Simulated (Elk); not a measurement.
**Momentum density of Al$_{2}$Au (Fm-3m)**

```
CELL_PARAMETERS angstrom
0.00000 3.00000 3.00000
3.00000 0.00000 3.00000
3.00000 3.00000 0.00000
ATOMIC_POSITIONS crystal
Al 0.25000 0.25000 0.25000
Al 0.75000 0.75000 0.75000
Au 0.00000 0.00000 0.00000
```

Unless marked otherwise, the numbers come from LDA, all-electron APW+lo in Elk 11.2.3 with local patches, scalar-relativistic. k mesh 8×8×8, Fermi-Dirac smearing of 0.027 eV, RKmax 7.5. Cell and positions are as listed in the database, not relaxed.

The momentum density of the 49 electrons in bands (cores left out) is summed up to 8 bohr⁻¹ and integrated over planes: J(p) = ∬ ρ(p) d²p⊥, in electrons a cell per bohr⁻¹, impulse approximation, no correlation correction.

(1) What are the directional profiles (Cartesian directions)?

(2) How many electrons have |p| along the first direction under 4 bohr⁻¹?

Results:

(1) 

```
p (bohr⁻¹)  J[100]  J[110]  J[111]
      0.00  12.599  12.489  12.686
      0.25  12.272  12.211  12.068
      0.50  10.566  10.699  10.692
      0.75   8.308   8.118   8.353
      1.00   6.447   6.514   6.471
      1.25   5.569   5.633   5.579
      1.50   4.751   4.715   4.771
      1.75   3.991   3.960   4.026
      2.00   3.311   3.357   3.303
      2.25   2.766   2.763   2.720
      2.50   2.304   2.281   2.290
      2.75   1.932   1.938   1.946
      3.00   1.633   1.641   1.655
      3.25   1.406   1.405   1.410
      3.50   1.237   1.237   1.228
      3.75   1.100   1.095   1.094
      4.00   0.978   0.975   0.977
```

(2) Twice the area under J[100] is 37.19 (the cutoff trims the planes, and the coarse grid in p adds an error of a per cent or so) of 49; the rest lies at higher momentum, in the tails that orthogonality to the cores and any tightly bound shells give, or beyond the cutoff.

Keep in mind: no spin-orbit coupling on heavy atoms; this read-out of Elk was held against a second program or published values on a few crystals only; momentum cutoff trims the tails of tight shells; anisotropy of a metal carries mesh noise.

Cost: the Elk run behind this (3 atoms in its input, one SCF iteration) took 90 s of wall time on 2 threads of Arm Neoverse V1. Command: `OMP_NUM_THREADS=2 elk`. The host was shared with other jobs.
